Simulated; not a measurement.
# PdCl2 (P2_1/c): one cell, many starting occupations (series 2)

Task: map the metastable states of PdCl2 (P2_1/c) by varying the start. Cell and atoms stay fixed.

Computed with an electronic-structure code (DFT PBE+U (U_eff = 4 eV on Pd d), plane waves, PAW, unless a step's input says otherwise).

## 1. Starting point

It takes space group P2_1/c (No. 14, monoclinic). The conventional cell has a = 5.642 Å, b = 3.975 Å, c = 6.450 Å, α = 90.00°, β = 107.63°, γ = 90.00°. Cl (site symmetry 1) is surrounded by 2 Pd at 2.32 Å. Around Pd (site symmetry -1) lie 4 Cl at 2.32 Å.

Coordinates:

```cif
data_structure
_symmetry_space_group_name_H-M 'P2_1/c'
_symmetry_Int_Tables_number 14
_cell_length_a 5.6425
_cell_length_b 3.9746
_cell_length_c 6.4504
_cell_angle_alpha 90.000
_cell_angle_beta 107.628
_cell_angle_gamma 90.000
_cell_volume 137.87
loop_
_atom_site_label
_atom_site_type_symbol
_atom_site_symmetry_multiplicity
_atom_site_Wyckoff_symbol
_atom_site_fract_x
_atom_site_fract_y
_atom_site_fract_z
_atom_site_occupancy
Cl1 Cl 4 e 0.24811 0.24113 0.31244 1
Pd1 Pd 2 c 0.00000 0.00000 0.50000 1
```

Magnetic order typed: opposed in the cell.

The runs: random orbitals: single harmonics, second filling; random orbitals: fully mixed, first filling; random orbitals: single harmonics, first filling; random orbitals: fully mixed, one electron fewer; random orbitals: drawn by pairs, second filling.

An earlier series on this cell reached its lowest free state from «random orbitals: drawn by pairs, first filling», perhaps among other starts (it ended without moments).

## 2. Random orbitals: single harmonics, second filling

File input.yaml:

```yaml
crystal:
  lattice:
    - [5.64249901, 0.0, 0.0]
    - [0.0, 3.97461678, 0.0]
    - [-1.95339614, 0.0, 6.14746984]
  atoms:
    - { symbol: Cl, position: [0.24811479, 0.24112905, 0.31243622] }
    - { symbol: Cl, position: [0.75188521, 0.74112905, 0.18756378] }
    - { symbol: Cl, position: [0.75188521, 0.75887095, 0.68756378] }
    - { symbol: Cl, position: [0.24811479, 0.25887095, 0.81243622] }
    - { symbol: Pd, position: [0.0, 0.0, 0.5], spin: 0.3 }
    - { symbol: Pd, position: [0.0, 0.5, 0.0], spin: -0.3 }
basis:
  ecutwfc: 420
  ecutrho_ratio: 4
kpoints:
  mp_grid: { grid: [4, 5, 3] }
hamiltonian:
  xc: pbe
  hubbard:
    sites:
      - { site: 4, l: d, u_eff: 4.0, starting_ns: [{ spin: up, occupation_matrix: s4up }, { spin: down, occupation_matrix: s4down }] }
      - { site: 5, l: d, u_eff: 4.0, starting_ns: [{ spin: up, occupation_matrix: s5up }, { spin: down, occupation_matrix: s5down }] }
    occupation_matrices:
      s4up:
        matrix:
          - [0.97, 0.0, 0.0, 0.0, 0.0]
          - [0.0, 0.97, 0.0, 0.0, 0.0]
          - [0.0, 0.0, 0.97, 0.0, 0.0]
          - [0.0, 0.0, 0.0, 0.02, 0.0]
          - [0.0, 0.0, 0.0, 0.0, 0.97]
      s4down:
        matrix:
          - [0.97, 0.0, 0.0, 0.0, 0.0]
          - [0.0, 0.02, 0.0, 0.0, 0.0]
          - [0.0, 0.0, 0.97, 0.0, 0.0]
          - [0.0, 0.0, 0.0, 0.97, 0.0]
          - [0.0, 0.0, 0.0, 0.0, 0.97]
      s5up:
        matrix:
          - [0.02, 0.0, 0.0, 0.0, 0.0]
          - [0.0, 0.97, 0.0, 0.0, 0.0]
          - [0.0, 0.0, 0.97, 0.0, 0.0]
          - [0.0, 0.0, 0.0, 0.97, 0.0]
          - [0.0, 0.0, 0.0, 0.0, 0.97]
      s5down:
        matrix:
          - [0.02, 0.0, 0.0, 0.0, 0.0]
          - [0.0, 0.97, 0.0, 0.0, 0.0]
          - [0.0, 0.0, 0.97, 0.0, 0.0]
          - [0.0, 0.0, 0.0, 0.97, 0.0]
          - [0.0, 0.0, 0.0, 0.0, 0.97]
    ns_hold: { iters: 12 }
scf:
  occupations: { method: gaussian, width: 0.05 }
  lower_state_search: "off"
  max_iter: 150
output:
  forces: true
  stress: true
  eigenvalues: true
  populations: true
  hubbard: { sites: [{ site: 4, l: d }, { site: 5, l: d }] }
magnetization:
  spin_polarized: true
```

The typed matrices put 0.97 on the chosen orbitals and 0.02 on the others, and are held for 12 cycles.

Command:

```console
$ dft run input.yaml --threads 4 --pin off --max-ram 6144MiB --backend cpu --events-out ev --progress --plain --runs-dir out
```

Output, cut to the lines that bear on the results:

```text
Warning: crystal.symmetry: narrowed to the stabiliser of the occupation matrices — unitary ops 2 → 2, anti-unitary 2 → 0; lowered by the specified shells (site 4, l: d), (site 5, l: d); largest admitted image defect 4.4e-16, smallest excluded 9.5e-1 — at a splitting's scale: the group the [...]
Warning: RAYON_NUM_THREADS=4 ignored (pool sized by the plan → 4); use --threads N
Cl: projections on atomic orbitals take those of the free atom [Ne] 3s2 3p5, of charge +0.00 (hamiltonian.pseudopotentials.projection_atoms); the dataset's partial waves leave at most 2.1e-7 of an orbital's norm unspanned inside its sphere
Pd: projections on atomic orbitals take those of the free atom [Ar 3d10] 4s2 4p6 4d10, of charge +0.00 (hamiltonian.pseudopotentials.projection_atoms); the dataset's partial waves leave at most 1.0e-5 of an orbital's norm unspanned inside its sphere
[...]
Pseudopotentials: kind: paw
Pseudopotential: Cl, paw, valence charge 7, recommended cutoff 420 eV (normal), Cl.paw
Pseudopotential: Pd, paw, valence charge 18, recommended cutoff 420 eV (normal), Pd.paw
Functional definition: PBE
[...]
Crystal: 6 atoms, lattice volume = 137.868 Å³
Basis set: ecut = 420 eV, 2699 PW (Γ), exchange–correlation on 80×54×90 points (8 copies of the dense FFT grid, shifted against one another)
Bands: 39, of which v1, the nominal top of the filled ones, is band 32 counted from 1 (31 counted from 0)
Symmetry: 2 space group operations
Space group: P-1 (ITA 2), of the structure as read, at distance tolerance 5.2e-5 Å
Magnetic group: BNS 14.79 (UNI 86), of the structure as read, at distance tolerance 5.2e-5 Å
k-points: 31 of 60
[...]
Starting moments: Σ|m| = 0.6 μB on 2 of 6 sites
Starting magnetic order: altermagnet, d-wave, bulk spin-momentum locking; spin-degenerate plane through Γ normal to [0 1 0] of the run's lattice
[...]
WARN: the starting moments were not kept: the SCF closed with an absolute magnetisation of 1.0e-5 μB, where they sum to 0.6 μB in size (2 sites). That is at most 0.1 of that sum. Measured as dr2_m measures the in/out step, that magnetisation stands 3.6e-11 eV from none, at or under the [...]
WARN: hamiltonian.hubbard: on 4 of 4 specified blocks the occupation matrix of this SCF's result fails the test of the specified filling. At site 4 ↑ (sites count from 0 in the list of atoms of the cell that this SCF solves) the least filled combination of the orbitals specified full has [...]
  atom   6  Pd     0.00000000     0.00000000     0.00000000
[...]
--- Stress (GPa, compression-positive) ---
        2.389209       0.000004       0.016947
        0.000004       1.912702       0.000001
        0.016947       0.000001       2.356536
  P = ⅓ Tr σ = 2.2195 GPa (22.195 kbar)
--- Band table (eV; the first three rows and the last of 62) ---
[...]
Occupation matrices written to <dir>
--- Löwdin populations: 6 sites ---
  site symbol       q [e]    m [muB]
     0     Cl      7.3841     0.0000
     1     Cl      7.3841    -0.0000
     2     Cl      7.3841     0.0000
     3     Cl      7.3841    -0.0000
     4     Pd     17.0032     0.0000
     5     Pd     17.0032    -0.0000
  spilling = 0.007140 (of n_electrons = 64.000000)
--- Occupation matrices: 2 shells (run DFT+U table (all-electron-ortho-atomic); ε = 4.23e-4) ---
  Pd4 d_4D: site group Ci (-1)
  Pd4 d_4D up     Tr n = 4.5046  λ = 0.552 0.981 0.987 0.991 0.993  [xz 0.42 Ag(1.00) | x2-y2 0.37 Ag(1.00) | xy 0.70 Ag(1.00) | yz 0.54 Ag(1.00) | x2-y2 0.44 Ag(1.00)]
  Pd4 d_4D dn     Tr n = 4.5046  λ = 0.552 0.981 0.987 0.991 0.993  [xz 0.42 Ag(1.00) | x2-y2 0.37 Ag(1.00) | xy 0.70 Ag(1.00) | yz 0.54 Ag(1.00) | x2-y2 0.44 Ag(1.00)]
  specified occupation → Pd4 d_4D up: matrix, ‖Δ‖_F = 1.0316, Tr Δ = -0.6046, displaced = 0.7026, d_λ = 0.5333; orbital distance = 1.3724
  specified occupation → Pd4 d_4D dn: matrix, ‖Δ‖_F = 0.8730, Tr Δ = -0.6046, displaced = 0.5811, d_λ = 0.5333; orbital distance = 1.0766
  Pd5 d_4D: site group Ci (-1)
  Pd5 d_4D up     Tr n = 4.5046  λ = 0.552 0.981 0.987 0.991 0.993  [xz 0.42 Ag(1.00) | x2-y2 0.37 Ag(1.00) | xy 0.70 Ag(1.00) | yz 0.54 Ag(1.00) | x2-y2 0.44 Ag(1.00)]
  Pd5 d_4D dn     Tr n = 4.5046  λ = 0.552 0.981 0.987 0.991 0.993  [xz 0.42 Ag(1.00) | x2-y2 0.37 Ag(1.00) | xy 0.70 Ag(1.00) | yz 0.54 Ag(1.00) | x2-y2 0.44 Ag(1.00)]
  specified occupation → Pd5 d_4D up: matrix, ‖Δ‖_F = 0.9996, Tr Δ = -0.6046, displaced = 0.6782, d_λ = 0.5333; orbital distance = 1.3141
  specified occupation → Pd5 d_4D dn: matrix, ‖Δ‖_F = 0.9996, Tr Δ = -0.6046, displaced = 0.6782, d_λ = 0.5333; orbital distance = 1.3141
  Tr n, λ and their labels are of the run-group-symmetrised matrices; stabiliser: 8 of 8 elements of G0×{1,Θ} (closed), max defect 5.7e-6 at τ = 9.0e-5
```

Run time: 21 s. Hardware: 4 threads of Arm Neoverse V1, shared host; peak memory 0.66 GiB.

Result: a gap on the mesh of 1.38 eV, pressure 2.2 GPa, no moment over 0.05 μB in any sphere, largest force component 0.15 eV/Å, 2 symmetry operations imposed. The program reports that the typed filling wasn't kept.

The shells' filling, with natural orbitals sorted by occupation:

```
         shell  channel  electrons  over 0.8  0.2 to 0.8  under 0.2
Pd 4d (atom 5)       up       4.50         4           1          0
Pd 4d (atom 5)     down       4.50         4           1          0
```

## 3. Random orbitals: fully mixed, first filling

input.yaml, as its differences from that of step 2:

```diff
@@ -10,4 +10,4 @@
     - { symbol: Cl, position: [0.24811479, 0.25887095, 0.81243622] }
-    - { symbol: Pd, position: [0.0, 0.0, 0.5], spin: 0.3 }
-    - { symbol: Pd, position: [0.0, 0.5, 0.0], spin: -0.3 }
+    - { symbol: Pd, position: [0.0, 0.0, 0.5], spin: 2.0 }
+    - { symbol: Pd, position: [0.0, 0.5, 0.0], spin: -2.0 }
 basis:
@@ -29,3 +29,3 @@
           - [0.0, 0.0, 0.97, 0.0, 0.0]
-          - [0.0, 0.0, 0.0, 0.02, 0.0]
+          - [0.0, 0.0, 0.0, 0.97, 0.0]
           - [0.0, 0.0, 0.0, 0.0, 0.97]
@@ -33,17 +33,17 @@
         matrix:
-          - [0.97, 0.0, 0.0, 0.0, 0.0]
-          - [0.0, 0.02, 0.0, 0.0, 0.0]
-          - [0.0, 0.0, 0.97, 0.0, 0.0]
-          - [0.0, 0.0, 0.0, 0.97, 0.0]
-          - [0.0, 0.0, 0.0, 0.0, 0.97]
+          - [0.88079, -0.12055, 0.016, 0.2015, -0.14628]
+          - [-0.12055, 0.74734, 0.03197, 0.11409, -0.36521]
+          - [0.016, 0.03197, 0.96534, -0.00874, 0.05525]
+          - [0.2015, 0.11409, -0.00874, 0.09607, -0.11307]
+          - [-0.14628, -0.36521, 0.05525, -0.11307, 0.26045]
       s5up:
         matrix:
-          - [0.02, 0.0, 0.0, 0.0, 0.0]
-          - [0.0, 0.97, 0.0, 0.0, 0.0]
-          - [0.0, 0.0, 0.97, 0.0, 0.0]
-          - [0.0, 0.0, 0.0, 0.97, 0.0]
-          - [0.0, 0.0, 0.0, 0.0, 0.97]
+          - [0.48172, -0.08678, 0.06298, -0.42601, 0.18018]
+          - [-0.08678, 0.67376, -0.41706, -0.05479, 0.09592]
+          - [0.06298, -0.41706, 0.3088, 0.08685, 0.07421]
+          - [-0.42601, -0.05479, 0.08685, 0.59676, 0.15244]
+          - [0.18018, 0.09592, 0.07421, 0.15244, 0.88897]
       s5down:
         matrix:
-          - [0.02, 0.0, 0.0, 0.0, 0.0]
+          - [0.97, 0.0, 0.0, 0.0, 0.0]
           - [0.0, 0.97, 0.0, 0.0, 0.0]
```

The typed matrices put 0.97 on the chosen orbitals and 0.02 on the others, and are held for 12 cycles.

Command:

```console
$ dft run input.yaml --threads 4 --pin off --max-ram 6144MiB --backend cpu --events-out ev --progress --plain --runs-dir out
```

Output, cut to the lines that bear on the results:

```text
Warning: crystal.symmetry: narrowed to the stabiliser of the occupation matrices — unitary ops 2 → 2, anti-unitary 2 → 0; lowered by the specified shells (site 4, l: d), (site 5, l: d); largest admitted image defect 4.4e-16, smallest excluded 6.6e-1 — at a splitting's scale: the group the [...]
Warning: RAYON_NUM_THREADS=4 ignored (pool sized by the plan → 4); use --threads N
Cl: projections on atomic orbitals take those of the free atom [Ne] 3s2 3p5, of charge +0.00 (hamiltonian.pseudopotentials.projection_atoms); the dataset's partial waves leave at most 2.1e-7 of an orbital's norm unspanned inside its sphere
Pd: projections on atomic orbitals take those of the free atom [Ar 3d10] 4s2 4p6 4d10, of charge +0.00 (hamiltonian.pseudopotentials.projection_atoms); the dataset's partial waves leave at most 1.0e-5 of an orbital's norm unspanned inside its sphere
[...]
[... 4 set-up lines as earlier in the session ...]
[...]
Crystal: 6 atoms, lattice volume = 137.868 Å³
[...]
WARN: the starting moments were not kept: the SCF closed with an absolute magnetisation of 8.4e-6 μB, where they sum to 4 μB in size (2 sites). That is at most 0.1 of that sum. Measured as dr2_m measures the in/out step, that magnetisation stands 2.9e-11 eV from none, at or under the [...]
  Pd4 d_4D: site group Ci (-1)
  Pd4 d_4D up     Tr n = 4.5046  λ = 0.552 0.981 0.987 0.991 0.993  [xz 0.42 Ag(1.00) | x2-y2 0.37 Ag(1.00) | xy 0.70 Ag(1.00) | yz 0.54 Ag(1.00) | x2-y2 0.44 Ag(1.00)]
  Pd4 d_4D dn     Tr n = 4.5046  λ = 0.552 0.981 0.987 0.991 0.993  [xz 0.42 Ag(1.00) | x2-y2 0.37 Ag(1.00) | xy 0.70 Ag(1.00) | yz 0.54 Ag(1.00) | x2-y2 0.44 Ag(1.00)]
  specified occupation → Pd4 d_4D up: matrix, ‖Δ‖_F = 0.4196, Tr Δ = +0.3454, displaced = 0.2453, d_λ = 0.4196; orbital distance = 0.0000
  specified occupation → Pd4 d_4D dn: matrix, ‖Δ‖_F = 1.3768, Tr Δ = -1.5546, displaced = 1.1404, d_λ = 1.0993; orbital distance = 1.4923
  Pd5 d_4D: site group Ci (-1)
  Pd5 d_4D up     Tr n = 4.5046  λ = 0.552 0.981 0.987 0.991 0.993  [xz 0.42 Ag(1.00) | x2-y2 0.37 Ag(1.00) | xy 0.70 Ag(1.00) | yz 0.54 Ag(1.00) | x2-y2 0.44 Ag(1.00)]
  Pd5 d_4D dn     Tr n = 4.5046  λ = 0.552 0.981 0.987 0.991 0.993  [xz 0.42 Ag(1.00) | x2-y2 0.37 Ag(1.00) | xy 0.70 Ag(1.00) | yz 0.54 Ag(1.00) | x2-y2 0.44 Ag(1.00)]
  specified occupation → Pd5 d_4D up: matrix, ‖Δ‖_F = 1.4281, Tr Δ = -1.5546, displaced = 1.1887, d_λ = 1.0993; orbital distance = 1.9434
  specified occupation → Pd5 d_4D dn: matrix, ‖Δ‖_F = 0.4196, Tr Δ = +0.3454, displaced = 0.2453, d_λ = 0.4196; orbital distance = 0.0000
  Tr n, λ and their labels are of the run-group-symmetrised matrices; stabiliser: 8 of 8 elements of G0×{1,Θ} (closed), max defect 7.0e-6 at τ = 9.6e-5
```

Wall time 20 s (4 threads of Arm Neoverse V1, shared host); peak memory 0.66 GiB.

It ends with a gap on the mesh of 1.38 eV, pressure 2.2 GPa, no moment over 0.05 μB in any sphere, largest force component 0.15 eV/Å, 2 symmetry operations imposed. The program reports that the typed filling wasn't kept.

The shells' filling, with natural orbitals sorted by occupation:

```
         shell  channel  electrons  over 0.8  0.2 to 0.8  under 0.2
Pd 4d (atom 5)       up       4.50         4           1          0
Pd 4d (atom 5)     down       4.50         4           1          0
```

## 4. Random orbitals: single harmonics, first filling

input.yaml, as its differences from that of step 3:

```diff
@@ -33,14 +33,14 @@
         matrix:
-          - [0.88079, -0.12055, 0.016, 0.2015, -0.14628]
-          - [-0.12055, 0.74734, 0.03197, 0.11409, -0.36521]
-          - [0.016, 0.03197, 0.96534, -0.00874, 0.05525]
-          - [0.2015, 0.11409, -0.00874, 0.09607, -0.11307]
-          - [-0.14628, -0.36521, 0.05525, -0.11307, 0.26045]
+          - [0.97, 0.0, 0.0, 0.0, 0.0]
+          - [0.0, 0.97, 0.0, 0.0, 0.0]
+          - [0.0, 0.0, 0.02, 0.0, 0.0]
+          - [0.0, 0.0, 0.0, 0.97, 0.0]
+          - [0.0, 0.0, 0.0, 0.0, 0.02]
       s5up:
         matrix:
-          - [0.48172, -0.08678, 0.06298, -0.42601, 0.18018]
-          - [-0.08678, 0.67376, -0.41706, -0.05479, 0.09592]
-          - [0.06298, -0.41706, 0.3088, 0.08685, 0.07421]
-          - [-0.42601, -0.05479, 0.08685, 0.59676, 0.15244]
-          - [0.18018, 0.09592, 0.07421, 0.15244, 0.88897]
+          - [0.02, 0.0, 0.0, 0.0, 0.0]
+          - [0.0, 0.97, 0.0, 0.0, 0.0]
+          - [0.0, 0.0, 0.02, 0.0, 0.0]
+          - [0.0, 0.0, 0.0, 0.97, 0.0]
+          - [0.0, 0.0, 0.0, 0.0, 0.97]
       s5down:
@@ -52,3 +52,3 @@
           - [0.0, 0.0, 0.0, 0.0, 0.97]
-    ns_hold: { iters: 12 }
+    ns_hold: until_converged
 scf:
```

The typed matrices put 0.97 on the chosen orbitals and 0.02 on the others, and are held until the SCF converges, then released.

Command:

```console
$ dft run input.yaml --threads 4 --pin off --max-ram 6144MiB --backend cpu --events-out ev --progress --plain --runs-dir out
```

Output, cut to the lines that bear on the results:

```text
Warning: crystal.symmetry: narrowed to the stabiliser of the occupation matrices — unitary ops 2 → 2, anti-unitary 2 → 0; lowered by the specified shells (site 4, l: d), (site 5, l: d); largest admitted image defect 4.4e-16, smallest excluded 9.5e-1 — at a splitting's scale: the group the [...]
Warning: RAYON_NUM_THREADS=4 ignored (pool sized by the plan → 4); use --threads N
Cl: projections on atomic orbitals take those of the free atom [Ne] 3s2 3p5, of charge +0.00 (hamiltonian.pseudopotentials.projection_atoms); the dataset's partial waves leave at most 2.1e-7 of an orbital's norm unspanned inside its sphere
Pd: projections on atomic orbitals take those of the free atom [Ar 3d10] 4s2 4p6 4d10, of charge +0.00 (hamiltonian.pseudopotentials.projection_atoms); the dataset's partial waves leave at most 1.0e-5 of an orbital's norm unspanned inside its sphere
[...]
[... 4 set-up lines as earlier in the session ...]
[...]
Crystal: 6 atoms, lattice volume = 137.868 Å³
[...]
WARN: the starting moments were not kept: the SCF closed with an absolute magnetisation of 1.2e-5 μB, where they sum to 4 μB in size (2 sites). That is at most 0.1 of that sum. Measured as dr2_m measures the in/out step, that magnetisation stands 4.1e-11 eV from none, at or under the [...]
  Pd4 d_4D: site group Ci (-1)
  Pd4 d_4D up     Tr n = 4.5046  λ = 0.552 0.981 0.987 0.991 0.993  [xz 0.42 Ag(1.00) | x2-y2 0.37 Ag(1.00) | xy 0.70 Ag(1.00) | yz 0.54 Ag(1.00) | x2-y2 0.44 Ag(1.00)]
  Pd4 d_4D dn     Tr n = 4.5046  λ = 0.552 0.981 0.987 0.991 0.993  [xz 0.42 Ag(1.00) | x2-y2 0.37 Ag(1.00) | xy 0.70 Ag(1.00) | yz 0.54 Ag(1.00) | x2-y2 0.44 Ag(1.00)]
  specified occupation → Pd4 d_4D up: matrix, ‖Δ‖_F = 0.4196, Tr Δ = +0.3454, displaced = 0.2453, d_λ = 0.4196; orbital distance = 0.0000
  specified occupation → Pd4 d_4D dn: matrix, ‖Δ‖_F = 1.3173, Tr Δ = -1.5546, displaced = 1.0682, d_λ = 1.0993; orbital distance = 1.7931
  Pd5 d_4D: site group Ci (-1)
  Pd5 d_4D up     Tr n = 4.5046  λ = 0.552 0.981 0.987 0.991 0.993  [xz 0.42 Ag(1.00) | x2-y2 0.37 Ag(1.00) | xy 0.70 Ag(1.00) | yz 0.54 Ag(1.00) | x2-y2 0.44 Ag(1.00)]
  Pd5 d_4D dn     Tr n = 4.5046  λ = 0.552 0.981 0.987 0.991 0.993  [xz 0.42 Ag(1.00) | x2-y2 0.37 Ag(1.00) | xy 0.70 Ag(1.00) | yz 0.54 Ag(1.00) | x2-y2 0.44 Ag(1.00)]
  specified occupation → Pd5 d_4D up: matrix, ‖Δ‖_F = 1.2825, Tr Δ = -1.5546, displaced = 1.0282, d_λ = 1.0993; orbital distance = 1.5371
  specified occupation → Pd5 d_4D dn: matrix, ‖Δ‖_F = 0.4196, Tr Δ = +0.3454, displaced = 0.2453, d_λ = 0.4196; orbital distance = 0.0000
  Tr n, λ and their labels are of the run-group-symmetrised matrices; stabiliser: 8 of 8 elements of G0×{1,Θ} (closed), max defect 6.4e-6 at τ = 1.5e-4
```

Run time: 28 s. Hardware: 4 threads of Arm Neoverse V1, shared host; peak memory 0.67 GiB.

It ends with a gap on the mesh of 1.38 eV, pressure 2.2 GPa, no moment over 0.05 μB in any sphere, largest force component 0.15 eV/Å, 2 symmetry operations imposed. The program reports that the typed filling wasn't kept.

The shells' filling, with natural orbitals sorted by occupation:

```
         shell  channel  electrons  over 0.8  0.2 to 0.8  under 0.2
Pd 4d (atom 5)       up       4.50         4           1          0
Pd 4d (atom 5)     down       4.50         4           1          0
```

(Part 1 of 2 ends here.)
